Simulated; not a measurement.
# RbAlF4: the gap against volume

RbAlF4, P4/mmm, a = 3.719 Å, c = 6.406 Å. The structure is a COD entry; whether it is the stable form wasn't checked. The program: PBE, PAW, 420 eV, Γ-centred 6×6×4 mesh on 6 atoms, Gaussian smearing 0.02 eV; no spin polarisation. Shape and atoms are relaxed at each volume; x = ln(V/V0) with V0 = 14.768 Å³/atom. The gap is read at the mesh points alone.

```
      x gap y (eV)
-0.1278       7.564
-0.0943           ?
-0.0619       7.206
-0.0305       7.033
 0.0000       6.862
 0.0296       6.693
 0.0583       6.525
 0.0953       6.300
```

**Question.** Fit a straight line to the other rows, give the volume deformation potential of the gap and its pressure coefficient, and predict the missing gap. B0 = 52.1 GPa.

**Answer.** Means x = -0.005286, y = 6.8833; Σ(Δx)² = 0.03426, ΣΔxΔy = -0.1936; the slope is their ratio. y = 6.8534 − 5.6528 x. The slope is the deformation potential a = dE_g/d ln V = -5.65 eV, and dE_g/dP = −a/B0 = 108 meV/GPa. At x = -0.0943 the fit asked for gives 7.386 eV. The run gave 7.383 eV, so the fit is 0.003 eV too high, within the rms miss on the fitted rows (0.009 eV).

Semilocal functionals give gaps under the measured ones; changes of the gap mostly carry over better.

Wall times with 6 atoms in the input, where recorded: PBE fixed-volume relaxation (7 runs), 16 to 22 s each; PBE cell relaxation, 34 s. They ran on one thread of Arm Neoverse V2. Each time covers all that its run computed. The hosts were shared, so the times are rough. The program was a development build.
